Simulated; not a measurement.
## ZrN at 15 GPa (stress–strain coefficients): relaxed-ion elastic tensor

All numbers below come from DFT LDA, scalar-relativistic, plane waves, PAW. Settings: 420 eV plane-wave cutoff, Γ-centred 18×18×8 mesh, Fermi-Dirac smearing of 0.15 eV. No spin polarisation.

The cell, relaxed at 15 GPa:
```
CELL_PARAMETERS angstrom
3.08982 0.00000 0.00000
-1.54491 2.67587 0.00000
0.00000 0.00000 5.33105
ATOMIC_POSITIONS crystal
Zr 0.33333 0.66667 0.25000
Zr 0.66667 0.33333 0.75000
N 0.00000 0.00000 0.00000
N 0.00000 0.00000 0.50000
```

In a metal, frequencies and elastic constants depend on the k mesh and the smearing, soft modes and shear constants most. Other phases may be more stable at this pressure.

Question: Give the relaxed-ion elastic constants (GPa, Voigt order xx yy zz yz xz xy, on the axes of the cell above).

Answer:
C11 = 605.7, C12 = 199.1, C13 = 201.0, C22 = 605.7, C23 = 201.0, C33 = 643.1, C44 = 173.8, C55 = 173.8, C66 = 203.3 GPa; the others vanish.

Question: Is the crystal stable against homogeneous strain?

Answer: Yes: the least eigenvalue of the tensor is 173.8 GPa.

Question: And the moduli of a polycrystal (Hill averages)?

Answer: B = 339 GPa, G = 193 GPa, E = 487 GPa, ν = 0.26.

This form isn't the usual stable structure of the compound at low pressure.